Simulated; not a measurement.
**CrCuSe2 (R3m): spin–orbit coupling, moments along [001]**

These are results of DFT, PBE, PAW with the program's default frozen-core files, fully relativistic files with spin-orbit coupling, not measurements.

Command: `dft run input.yaml --threads 2 --pin off --max-ram 6144MiB --backend cpu --events-out ev --progress --plain --runs-dir out`

```yaml
crystal:
  lattice:
    - [1.838, 1.0611697948, 6.4566666667]
    - [-1.838, 1.0611697948, 6.4566666667]
    - [0.0, -2.1223395895, 6.4566666667]
  atoms:
    - { symbol: Cr, position: [0.0, 0.0, 0.0], spin: 2.8, spin_axis: [0.0, 0.0, -1.0] }
    - { symbol: Cu, position: [0.144, 0.144, 0.144] }
    - { symbol: Se, position: [0.261, 0.261, 0.261] }
    - { symbol: Se, position: [0.739, 0.739, 0.739] }
magnetization:
  noncollinear: true
  spin_orbit: true
kpoints:
  mp_grid: { grid: [7, 7, 7] }
scf:
  occupations: { method: fermi_dirac, width: 0.025 }
  convergence: { dr2_threshold: 1.0e-09 }
  max_iter: 120
  lower_state_search: "off"
hamiltonian:
  xc: pbe
  pseudopotentials: { kind: paw_fr }
output:
  eigenvalues: false
  hubbard: { sites: [{ species: Cr, l: d }, { species: Cu, l: d }] }
```

The program prints:

```
settings of this run that can trade accuracy for cost: output.eigenvalues: false. Do not mix this run's numbers with those of runs without the same settings; the input reference describes each key
basis.fft_grid_basis auto: the FFT boxes are laid along the combinations [[1, 0, -1], [0, 1, -1], [0, 0, 1]] of the cell's own vectors, 3.676, 3.676 and 6.797 Å long. The dense box has 25×25×48 points. Along the cell's own vectors, as sized, it would have 48×48×48, 3.69 times as many. Of the 3 symmetry operations that the crystal satisfies within crystal.symmetry.tolerance (time reversal apart; of …
Engine: dft
Pseudopotentials: kind: paw_fr
Pseudopotential: Cr, paw_fr, valence charge 14, recommended cutoff 420 eV (normal), Cr.paw#standard-fr
Pseudopotential: Cu, paw_fr, valence charge 19, recommended cutoff 420 eV (normal), Cu.paw#standard-fr
Pseudopotential: Se, paw_fr, valence charge 16, recommended cutoff 420 eV (normal), Se.paw#standard-fr
Functional definition: PBE
  parameter kappa = 0.804
  parameter beta = 0.06672455060314922
  exchange = pbe_x(kappa = kappa, mu = beta*pi^2/3)
  correlation = pbe_c(beta = beta)
Crystal: 4 atoms, lattice volume = 75.560 Å³
Basis set: ecut = 420 eV, 1479 PW (Γ), FFT grids on a1−a3, a2−a3, a3
Bands: 78, of which v1, the nominal top of the filled ones, is band 65 counted from 1 (64 counted from 0)
Symmetry: 3 space group operations + 3 with time reversal
Magnetic group: BNS 160.67 (UNI 1297), of the structure as read, at distance tolerance 4.2e-5 Å
k-points: 63 of 343 (time reversal used)
Projection manifold: j_resolved (fully-relativistic pseudo-atomic orbitals)
Non-local potential: Cr, projectors of the file, l = 0: 3, l = 1: 4, l = 2: 6, l = 3: 2
Non-local potential: Cu, projectors of the file, l = 0: 3, l = 1: 4, l = 2: 6, l = 3: 2
Non-local potential: Se, projectors of the file, l = 0: 2, l = 1: 4, l = 2: 6, l = 3: 2
PAW form: soft (Blöchl's): semilocal exchange-correlation on the pseudo side does not see the compensation charge
PAW one-centre angular grid: Cr, 590 points (default); XC on 64 Gauss nodes
PAW one-centre angular grid: Cu, 590 points (default); XC on 64 Gauss nodes
PAW one-centre angular grid: Se, 590 points (default); XC on 96 Gauss nodes
Initial density: superposition of atomic densities (chi_scale 0.1, normalization cell, long waves kept (reshape's long-wave potential 0.10 eV rms))
Starting moments: Σ|m| = 2.8 μB on 1 of 4 sites
Initial wavefunctions: pseudopotential atomic-orbital guess
Functional: x = pbe(κ = 0.804, μ = 0.2195149727645171), c = pbe(β = 0.06672455060314922)
SCF iter   1: F=—  HF=-20944.934258 eV  |F-HF|=—  |Δ(HF+E_count)|=         —  Δρ=2.20e-1  dr2=5.67e1  dr2_m=2.57e-1  ethr=3.10e-3  |M|=2.25e0 ∫|m|=2.57e0 μB  |m|>n=0.0e0 m-floor=0.0e0 τ_xc=4.0e-13 mc-row=0.0e0  β_m=0.30  ⟨swp⟩=7.1  Hψ=21647  notcnv=0  defer=9
preconditioner: auto → Kerker (q_TF=auto, 2.661 Å⁻¹)  [metal: Δε(μ)=0.004 eV  Ē_g=6.945 eV  σ=0.025 eV  W_gap=0.04  n_scr=28 (ndim 8)  ℏωp=23.0 eV  f_vac=0.043  D(μ)=5.55/eV (n_scr^D=60)]
spin=Noncollinear: Kerker preconditioning applied to the charge; magnetization (m_x, m_y, m_z) channels mix plain (no charge-response kernel on spin).
SCF iter   2: F=—  HF=-20945.404701 eV  |F-HF|=—  |Δ(HF+E_count)|=   4.70e-1  Δρ=1.42e-1  dr2=1.04e1  dr2_m=2.65e-1  ethr=3.10e-3  |M|=2.84e0 ∫|m|=2.97e0 μB  |m|>n=0.0e0 m-floor=0.0e0 τ_xc=5.1e-4 mc-row=0.0e0  β_m=1.00  ⟨swp⟩=3.0  Hψ=12241  notcnv=0  defer=200
SCF iter   3: F=—  HF=-20943.514587 eV  |F-HF|=—  |Δ(HF+E_count)|=    1.89e0  Δρ=5.22e-2  dr2=1.52e0  dr2_m=8.28e-2  ethr=3.10e-3  |M|=3.00e0 ∫|m|=3.25e0 μB  |m|>n=0.0e0 m-floor=0.0e0 τ_xc=8.3e-4 mc-row=0.0e0  β_m=1.00  ⟨swp⟩=2.8  Hψ=10329  notcnv=0  defer=374
SCF iter   4: F=—  HF=-20943.764215 eV  |F-HF|=—  |Δ(HF+E_count)|=   2.50e-1  Δρ=9.22e-2  dr2=7.97e0  dr2_m=7.87e-2  ethr=2.34e-3  |M|=2.90e0 ∫|m|=3.37e0 μB  |m|>n=0.0e0 m-floor=0.0e0 τ_xc=1.4e-3 mc-row=0.0e0  β_m=1.00  ⟨swp⟩=3.0  Hψ=10590  notcnv=0  defer=378
SCF iter   5: F=—  HF=-20943.246205 eV  |F-HF|=—  |Δ(HF+E_count)|=   5.18e-1  Δρ=2.41e-2  dr2=3.87e-1  dr2_m=1.65e-2  ethr=2.34e-3  |M|=3.00e0 ∫|m|=3.34e0 μB  |m|>n=0.0e0 m-floor=0.0e0 τ_xc=1.6e-3 mc-row=0.0e0  β_m=1.00  ⟨swp⟩=2.4  Hψ=7380  notcnv=0  defer=310
SCF iter   6: F=—  HF=-20943.235909 eV  |F-HF|=—  |Δ(HF+E_count)|=   1.03e-2  Δρ=4.94e-3  dr2=3.34e-2  dr2_m=1.98e-3  ethr=5.96e-4  |M|=3.00e0 ∫|m|=3.38e0 μB  |m|>n=0.0e0 m-floor=0.0e0 τ_xc=2.0e-3 mc-row=0.0e0  β_m=0.30  ⟨swp⟩=2.0  Hψ=6987  notcnv=0  defer=374
Mixer restart at iter 6: flushing history
spin-set hold released at iteration 6 (site moments contracting): the magnetisation degrees of freedom join the quasi-Newton model from the next iteration; the mixer history was flushed
[...]
SCF iter  11: F=—  HF=-20943.252593 eV  |F-HF|=—  |Δ(HF+E_count)|=   1.75e-3  Δρ=4.70e-4  dr2=7.35e-4  dr2_m=1.18e-6  ethr=1.53e-5  |M|=3.00e0 ∫|m|=3.37e0 μB  |m|>n=0.0e0 m-floor=0.0e0 τ_xc=3.2e-3 mc-row=0.0e0  β_m=0.73  ⟨swp⟩=2.1  Hψ=6936  notcnv=0  defer=358
SCF iter  12: F=—  HF=-20943.252677 eV  |F-HF|=—  |Δ(HF+E_count)|=   8.46e-5  Δρ=4.41e-4  dr2=1.15e-4  dr2_m=5.01e-7  ethr=1.13e-6  |M|=3.00e0 ∫|m|=3.37e0 μB  |m|>n=0.0e0 m-floor=0.0e0 τ_xc=3.2e-3 mc-row=0.0e0  β_m=0.83  ⟨swp⟩=2.0  Hψ=6380  notcnv=0  defer=358
SCF iter  13: F=—  HF=-20943.252705 eV  |F-HF|=—  |Δ(HF+E_count)|=   2.76e-5  Δρ=2.72e-4  dr2=3.97e-5  dr2_m=6.04e-8  ethr=1.77e-7  |M|=3.00e0 ∫|m|=3.37e0 μB  |m|>n=0.0e0 m-floor=0.0e0 τ_xc=3.2e-3 mc-row=0.0e0  β_m=0.88  ⟨swp⟩=2.0  Hψ=8039  notcnv=0  defer=358
SCF iter  14: F=—  HF=-20943.252697 eV  |F-HF|=—  |Δ(HF+E_count)|=   7.42e-6  Δρ=3.80e-5  dr2=2.02e-6  dr2_m=1.45e-8  ethr=6.10e-8  |M|=3.00e0 ∫|m|=3.37e0 μB  |m|>n=0.0e0 m-floor=0.0e0 τ_xc=3.2e-3 mc-row=0.0e0  β_m=0.94  ⟨swp⟩=2.0  Hψ=7982  notcnv=0  defer=358
SCF iter  15: F=—  HF=-20943.252699 eV  |F-HF|=—  |Δ(HF+E_count)|=   1.87e-6  Δρ=2.67e-5  dr2=9.04e-7  dr2_m=6.36e-9  ethr=3.11e-9  |M|=3.00e0 ∫|m|=3.37e0 μB  |m|>n=0.0e0 m-floor=0.0e0 τ_xc=3.2e-3 mc-row=0.0e0  β_m=0.97  ⟨swp⟩=2.1  Hψ=6615  notcnv=0  defer=358
SCF iter  16: F=—  HF=-20943.252700 eV  |F-HF|=—  |Δ(HF+E_count)|=   2.64e-7  Δρ=4.18e-5  dr2=1.23e-6  dr2_m=7.69e-9  ethr=1.39e-9  |M|=3.00e0 ∫|m|=3.37e0 μB  |m|>n=0.0e0 m-floor=0.0e0 τ_xc=3.2e-3 mc-row=0.0e0  β_m=0.83  ⟨swp⟩=2.0  Hψ=6384  notcnv=0  defer=358
SCF iter  17: F=—  HF=-20943.252699 eV  |F-HF|=—  |Δ(HF+E_count)|=   8.52e-8  Δρ=7.12e-6  dr2=5.26e-8  dr2_m=4.65e-10  ethr=1.39e-9  |M|=3.00e0 ∫|m|=3.37e0 μB  |m|>n=0.0e0 m-floor=0.0e0 τ_xc=3.2e-3 mc-row=0.0e0  β_m=0.88  ⟨swp⟩=2.0  Hψ=5722  notcnv=0  defer=358
SCF iter  18: F=—  HF=-20943.252699 eV  |F-HF|=—  |Δ(HF+E_count)|=  2.66e-10  Δρ=4.22e-6  dr2=2.34e-8  dr2_m=8.85e-10  ethr=8.09e-11  |M|=3.00e0 ∫|m|=3.37e0 μB  |m|>n=0.0e0 m-floor=0.0e0 τ_xc=3.2e-3 mc-row=0.0e0  β_m=0.94  ⟨swp⟩=2.0  Hψ=6505  notcnv=0  defer=358
SCF iter  19: F=—  HF=-20943.252699 eV  |F-HF|=—  |Δ(HF+E_count)|=  2.58e-10  Δρ=1.54e-6  dr2=4.51e-9  dr2_m=2.82e-11  ethr=3.61e-11  |M|=3.00e0 ∫|m|=3.37e0 μB  |m|>n=0.0e0 m-floor=0.0e0 τ_xc=3.2e-3 mc-row=0.0e0  β_m=0.86  ⟨swp⟩=2.8  Hψ=7687  notcnv=0  defer=358
SCF iter  20: F=—  HF=-20943.252699 eV  |F-HF|=—  |Δ(HF+E_count)|=  7.24e-10  Δρ=8.06e-7  dr2=1.10e-9  dr2_m=3.12e-12  ethr=6.94e-12  |M|=3.00e0 ∫|m|=3.37e0 μB  |m|>n=0.0e0 m-floor=0.0e0 τ_xc=3.2e-3 mc-row=0.0e0  β_m=0.79  ⟨swp⟩=2.0  Hψ=8011  notcnv=0  defer=358
SCF iter  21: F=-20943.252699 eV  HF=-20943.252699 eV  |F-HF|=3.53e-10  |Δ(HF+E_count)|=  1.09e-11  Δρ=6.09e-7  dr2=4.77e-10  dr2_m=1.08e-11  ethr=1.54e-12  |M|=3.00e0 ∫|m|=3.37e0 μB  |m|>n=0.0e0 m-floor=0.0e0 τ_xc=3.2e-3 mc-row=0.0e0  ⟨swp⟩=3.0  Hψ=10227  notcnv=0
SCF 1 converged in 21 iterations: F = -20943.252699 eV  dr2 = 4.77e-10
  greatest PAW one-centre occupation: 1.000 electrons in one spin orbital (limit 2), on the Cu atom at site 1 (counted from 0), in its partial waves of l = 0
SCF converged after 21 iterations
Magnetization: |M| = 3.0035 μB,  M = (-0.0000, -0.0000, -3.0035) μB
Absolute magnetization: 3.3809 μB (∫|m|, with the PAW one-centre terms)
  site 0: m = (-0.0000, -0.0000, -2.8058) μB, |m| = 2.8058 μB  (R = 1.05 Å)
  site 1: m = (+0.0000, +0.0000, +0.0021) μB, |m| = 0.0021 μB  (R = 0.93 Å)
  site 2: m = (+0.0000, +0.0000, +0.0696) μB, |m| = 0.0696 μB  (R = 0.93 Å)
  site 3: m = (-0.0000, +0.0000, +0.0294) μB, |m| = 0.0294 μB  (R = 1.05 Å)
Free energy (F): -20943.252699 eV
Harris-Foulkes:  -20943.252699 eV  (|F-HF|=3.53e-10)
Internal energy: -20943.252224 eV  (E = F + TS)
E sigma→0 (E₀):  -20943.252462 eV
Entropy (-TS):   -0.000476 eV (-0.119 meV/atom)
Fermi energy:    11.242367 eV
--- Per-component energies (eV) ---
  E_band       = -1402.861493
  E_kinetic    = 880.714580
  E_local      = -11427.067669  (includes V_loc(G=0)·N_el)
  E_nonlocal   = -709.261030
  E_hartree    = 5306.531957
  E_xc         = -435.885736
  E_vxc        = -487.777893  (∫ρ·V_xc dr)
  E_paw        = -6692.904651  (= ΣΔE_a)
  E_vpaw       = -272.532065  (= ΣTr[D̂ρ^β])
  E_aug_tail   = -0.000565  (compensation charges beyond the density's cutoff)
  E_ewald      = -7865.379111
  E_smearing   = -0.000476  (= −TS)
  E_closure    = -0.000000  (closes the sum)
  Σ components = -20943.252699   (vs F -20943.252699, Δ=0.00e0)
--- Occupation matrices: 2 shells (Löwdin-built; ε = 2.00e-2, provisional) ---
  Cr0 d_3D: site group C3v (3m)
  Cr0 d_3D spinor Tr n = 4.8785  λ = 0.095 0.097 0.114 0.297 0.299 0.521 0.525 0.973 0.978 0.979  [3× z2 0.33 E1/2(0.67) | 2× xz 0.35 E1/2(0.50) | 2× xz 0.35 E1/2(0.50) | 3× z2 0.33 E1/2(0.67)]
  Cu1 d_3D: site group C3v (3m)
  Cu1 d_3D spinor Tr n = 9.8021  λ = 0.958 0.972 0.973 0.973 0.980 0.981 0.990 0.991 0.992 0.993  [10× z2 0.20 E1/2(0.60)]
  Tr n, λ and their labels are of the run-group-symmetrised matrices; stabiliser: 6 of 12 elements of G0×{1,Θ} (closed), max defect 5.5e-15 at τ = 4.2e-3
settings of this run that can trade accuracy for cost: output.eigenvalues: false. Do not mix this run's numbers with those of runs without the same settings; the input reference describes each key
```

occupations.tsv:

```
# site	symbol	l	channel	k	occupation	cluster	real_ylm_label	real_ylm_weight	cubic_label	cubic_weight	pseudocubic_irrep	site_irrep	w_site_irrep	cell_site_irrep	w_cell_site_irrep
# site_irrep/w_site_irrep = the cluster's dominant irrep under the shell's site group (Mulliken, in the setting of the per-shell frame z, x; double-valued rows on a spinor block under rep=spin_orbital) and its weight, the cluster's purity; - without a site group
# cell_site_irrep/w_cell_site_irrep = the same under the site's group on the run's cell, the crystal's operations that keep its lattice, with its own per-shell comment where it differs; - as there, and where that group is no smaller or either group is refused
# basis = Löwdin-built
# labels = run-group-symmetrised matrices
# epsilon = 0.02 provisional = true under_converged = false
# stabiliser = 6/12 closed max_defect = 5.5355e-15 tolerance = 0.0042426
# site 0 Cr l=2_3D: orbit=0, site group C3v (3m), |G|=6, z=[0.000000, 0.000000, 1.000000], x=[0.866025, 0.500000, -0.000000], rep=spin_orbital
0	Cr	2_3D	spinor	0	0.095184	0	z2	0.3333	z2	0.3333	-	E1/2	0.6667	-	-
0	Cr	2_3D	spinor	1	0.097132	0	z2	0.3333	z2	0.3333	-	E1/2	0.6667	-	-
0	Cr	2_3D	spinor	2	0.113690	0	z2	0.3333	z2	0.3333	-	E1/2	0.6667	-	-
0	Cr	2_3D	spinor	3	0.296838	1	xz	0.3489	xz	0.3489	-	E1/2	0.5000	-	-
0	Cr	2_3D	spinor	4	0.298947	1	xz	0.3489	xz	0.3489	-	E1/2	0.5000	-	-
0	Cr	2_3D	spinor	5	0.521326	2	xz	0.3516	xz	0.3516	-	E1/2	0.5000	-	-
0	Cr	2_3D	spinor	6	0.525094	2	xz	0.3516	xz	0.3516	-	E1/2	0.5000	-	-
0	Cr	2_3D	spinor	7	0.972608	3	z2	0.3333	z2	0.3333	-	E1/2	0.6667	-	-
0	Cr	2_3D	spinor	8	0.978358	3	z2	0.3333	z2	0.3333	-	E1/2	0.6667	-	-
0	Cr	2_3D	spinor	9	0.979272	3	z2	0.3333	z2	0.3333	-	E1/2	0.6667	-	-
# Tr n = 4.878450
# site 1 Cu l=2_3D: orbit=1, site group C3v (3m), |G|=6, z=[0.000000, 0.000000, 1.000000], x=[0.866025, 0.500000, -0.000000], rep=spin_orbital
1	Cu	2_3D	spinor	0	0.957974	0	z2	0.2000	z2	0.2000	-	E1/2	0.6000	-	-
1	Cu	2_3D	spinor	1	0.971557	0	z2	0.2000	z2	0.2000	-	E1/2	0.6000	-	-
1	Cu	2_3D	spinor	2	0.972930	0	z2	0.2000	z2	0.2000	-	E1/2	0.6000	-	-
1	Cu	2_3D	spinor	3	0.973386	0	z2	0.2000	z2	0.2000	-	E1/2	0.6000	-	-
1	Cu	2_3D	spinor	4	0.980006	0	z2	0.2000	z2	0.2000	-	E1/2	0.6000	-	-
1	Cu	2_3D	spinor	5	0.981302	0	z2	0.2000	z2	0.2000	-	E1/2	0.6000	-	-
1	Cu	2_3D	spinor	6	0.989568	0	z2	0.2000	z2	0.2000	-	E1/2	0.6000	-	-
1	Cu	2_3D	spinor	7	0.990548	0	z2	0.2000	z2	0.2000	-	E1/2	0.6000	-	-
1	Cu	2_3D	spinor	8	0.992151	0	z2	0.2000	z2	0.2000	-	E1/2	0.6000	-	-
1	Cu	2_3D	spinor	9	0.992686	0	z2	0.2000	z2	0.2000	-	E1/2	0.6000	-	-
# Tr n = 9.802109
```

Site moments (μB): Cr1 (0.00, 0.00, -2.81); Cu2 (0.00, 0.00, 0.00); Se3 (0.00, 0.00, 0.07); Se4 (0.00, 0.00, 0.03). Cell moment 3.00 μB.

The runs typed with the search for lower states off end where their start leads. These are results for the start and cell typed. The real compound can order otherwise, in a larger cell, or not at all, since semilocal functionals without spin fluctuations often overstate magnetism; near a collapse of the moment, mesh and smearing move it by tens of per cent.

It took 2.1 min on 2 threads of Arm Neoverse V2, on a shared host, peak memory 1.1 GiB.
